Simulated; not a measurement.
# 4 guesses for FePt and where they end

Theory: DFT PBE, scalar-relativistic, plane waves, PAW. All cells share a 420 eV cutoff and Γ-centred k meshes spaced at most about 0.3 Å⁻¹ (about 0.25 or finer for metals, 2π included). Collinear spin in cells that started with moments and kept them past the coarse steps, no spin elsewhere.

Each guess was relaxed in cell and atoms at zero pressure, within the symmetry of its start. Temperature and zero-point effects are left out. Coordination counts all near atoms (those within 1.25 times the shortest distance at each site).

```tsv
guess	made from	start group	V start (Å³/atom)	end group	V end (Å³/atom)	coordination at the end	gap on mesh (eV)	largest moment (μB)	E over the lowest end (meV/atom)
1	a cell as deposited in COD	P4/mmm	13.7	P4/mmm (CuAu (L1_0))	14.0	Fe 12, Pt 12	0	3.0	0
2	random cell	P6_3/mmc	14.2	?	?	?	?	?	?
3	WC type	P-6m2	11.1	P-6m2	14.1	Fe 12, Pt 12	0	2.9	121
4	WN type	Fm-3m	11.1	Fm-3m (rock salt)	16.3	Fe 6, Pt 6	0	3.1	563
```

Guess 2 as it starts:

```
Fe Pt
1.0
     3.67500    0.00000    0.00000
    -1.83750    3.18264    0.00000
     0.00000    0.00000    4.85309
Fe Pt
2 2
Direct
  0.00000 0.00000 0.25000
  0.00000 0.00000 0.75000
  0.33333 0.66667 0.75000
  0.66667 0.33333 0.25000
```

**Question.** Predict the end of this guess and its energy over the lowest end.

**Answer.** It ends in space group P6_3/mmc (No. 194), with a = 4.180 Å, c = 4.498 Å, 17.0 Å³/atom and no gap, with moments up to 2.8 μB. It lies 0.86 eV/atom over the lowest end, above guess 4 and so the highest of the set. Counting all near atoms, this end has Fe 5, Pt 3 and the lowest (guess 1) has Fe 12, Pt 12.

```cif
data_structure
_symmetry_space_group_name_H-M 'P6_3/mmc'
_symmetry_Int_Tables_number 194
_cell_length_a 4.1797
_cell_length_b 4.1797
_cell_length_c 4.4977
_cell_angle_alpha 90.000
_cell_angle_beta 90.000
_cell_angle_gamma 120.000
_cell_volume 68.05
loop_
_atom_site_label
_atom_site_type_symbol
_atom_site_symmetry_multiplicity
_atom_site_Wyckoff_symbol
_atom_site_fract_x
_atom_site_fract_y
_atom_site_fract_z
_atom_site_occupancy
Fe1 Fe 2 b 0.00000 0.00000 0.25000 1
Pt1 Pt 2 d 0.33333 0.66667 0.75000 1
```

The zero of energy is the elements' standard structures at the same level; no fitted shifts are applied.

**Question.** Is the lowest end bound against the elements?

**Answer.** Yes: its formation energy is −0.23 eV/atom. It lies below the elements, which doesn't yet make it stable against other compounds or structures.

These runs have no spin–orbit coupling, which can matter for Pt. Another magnetic order may lie lower. With atoms moved at random, P4/mmm came back. Other cells relaxed within their symmetry can be saddle points. Some types were kept out of the candidates beforehand, so the set may lack a known form.

Close packing decides the order here: the two ends with twelve near neighbours per atom are lowest, while rock salt and the P6_3/mmc end are more open and far higher. Metallic bonding through broad d and sp bands gains from many neighbours, and neither Fe nor Pt is ionic enough to repay an open lattice. The P-6m2 end amounts to hexagonal close packing with alternating Fe and Pt layers. It gives each atom six unlike neighbours against eight in L1_0, so its 121 meV/atom probably reflects lost Fe–Pt d hybridisation as well as the change in stacking.

Set against the formation energy of −0.23 eV/atom, this end is still bound relative to the elements, whereas the two open ones are not. The largest moments stay close to 3 μB throughout, so a collapse of magnetism doesn't explain the energy differences. L1_0 as the lowest end agrees with the known ordered phase of FePt, but its preference over the disordered fcc alloy isn't tested.

Timing: 4 of the runs behind this (PBE cell relaxation; inputs of 2 to 4 atoms) took 45 s to 4.5 min of wall time each, on one thread of Arm Neoverse V2. Launch command: `dft run input.yaml --threads 1 --pin off --max-ram 2560MiB --backend cpu --events-out ev --progress --plain --runs-dir out`. The hosts were shared, so the times are rough. The program was a development build.
